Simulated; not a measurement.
**CsHgBr3: strain energy, fitted**

CsHgBr3, Pm-3m, a = 5.675 Å. The structure is a COD entry; whether it is the stable form wasn't checked. The program: PBE, PAW, 420 eV, Γ-centred 6×6×6 mesh on 5 atoms, Gaussian smearing 0.10 eV; no spin polarisation. Series: equal strain along all axes, cell held, atoms fixed by symmetry; x is the strain in per cent. y is the free energy over the unstrained cell, V0 = 36.556 Å³/atom.

| x (%) | y (meV/atom) |
| --- | --- |
| -3.0 | ? |
| -2.0 | 10.33 |
| -1.0 | 2.48 |
| 0.0 | 0.00 |
| 1.0 | 2.23 |
| 2.0 | 8.60 |
| 3.0 | 18.58 |

Problem. Fit y = c2 x² + c3 x³ to the other rows, turn c2 into a modulus, and predict the missing energy.

Solution. Least squares on the rows shown. y = 2.3720 x² − 0.10339 x³. In eV per unit strain² c2 is 23.72; the stiffness is B for this strain (E = 9/2 B V0 ε², shape held): 2 × 23.72 × 160.2 / (9 × 36.556) = 23 GPa. At x = -3.0 the fit asked for gives 24.14 meV/atom. The run gave 24.26 meV/atom, so the fit is 0.12 meV/atom too low, a small miss on the scale of the series.

Spin–orbit coupling is left out, which can shift energies with elements as heavy as these.

Symmetry holds off the tilts and polar distortions that many cubic perovskites undergo.

Cost: 7 runs of about 0.43 core-minutes in all, on Intel Xeon Platinum 8581C (Emerald Rapids) (shared hosts).